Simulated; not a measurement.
How long does this run take?

```yaml
crystal:
  lattice:
    - [2.826738, -2.821371, 0.0]
    - [2.826738, 2.821371, 0.0]
    - [-2.826581, 0.0, 13.668966]
  atoms:
    - { symbol: Li, position: [0.25004, 0.74996, 0.0] }
    - { symbol: Sr, position: [0.413649, 0.419285, 0.332926] }
    - { symbol: Sr, position: [0.580715, 0.586351, 0.667074] }
    - { symbol: Nb, position: [0.00587, 0.99413, 0.5] }
    - { symbol: Nb, position: [0.161172, 0.16197, 0.823177] }
    - { symbol: Nb, position: [0.83803, 0.838828, 0.176823] }
    - { symbol: O, position: [0.074982, 0.070641, 0.645678] }
    - { symbol: O, position: [0.645991, 0.145487, 0.79171] }
    - { symbol: O, position: [0.227358, 0.227404, 0.954768] }
    - { symbol: O, position: [0.854513, 0.354009, 0.20829] }
    - { symbol: O, position: [0.772596, 0.772642, 0.045232] }
    - { symbol: O, position: [0.929359, 0.925018, 0.354322] }
    - { symbol: O, position: [0.516179, 0.955822, 0.499749] }
    - { symbol: O, position: [0.148438, 0.647955, 0.796169] }
    - { symbol: O, position: [0.044178, 0.483821, 0.500251] }
    - { symbol: O, position: [0.352045, 0.851562, 0.203831] }
kpoints:
  mp_grid: { grid: [5, 5, 2] }
scf:
  occupations: { method: fermi_dirac, width: 0.02 }
hamiltonian:
  xc: pbe
  pseudopotentials: { kind: paw_fr, frozen_core: stored }
output:
  forces: true
  stress: true
  populations: true
  efg:
    quadrupole_moments_barn: { Li: -0.0401, Sr: 0.305, Nb: -0.32, O: -0.02558 }
  write_density: true
  write_potential: true
  elf: true
  volumetric_format: npy
magnetization:
  noncollinear: true
  spin_orbit: true
```

```sh
dft run input.yaml --threads 1 --pin off --max-ram 3072MiB --backend cpu --events-out ev --progress --plain --runs-dir out
```

It runs on 1 thread of Intel Xeon Platinum 8488C (Sapphire Rapids) (x86_64; 16 cores open to the job, memory cap 3.0 GiB, no GPU), a shared host with a load of 0.5 a core.

(1) How much time and memory should be set aside?

## Answers

(1) About 4.8 min of wall time (4.8 min of CPU time) and 1.6 GiB. The run holds 122 valence electrons in 154 bands, about 4273 plane waves a k-point and 18 irreducible k-points, and took 12 SCF iterations. Times on a shared host vary by tens of per cent.
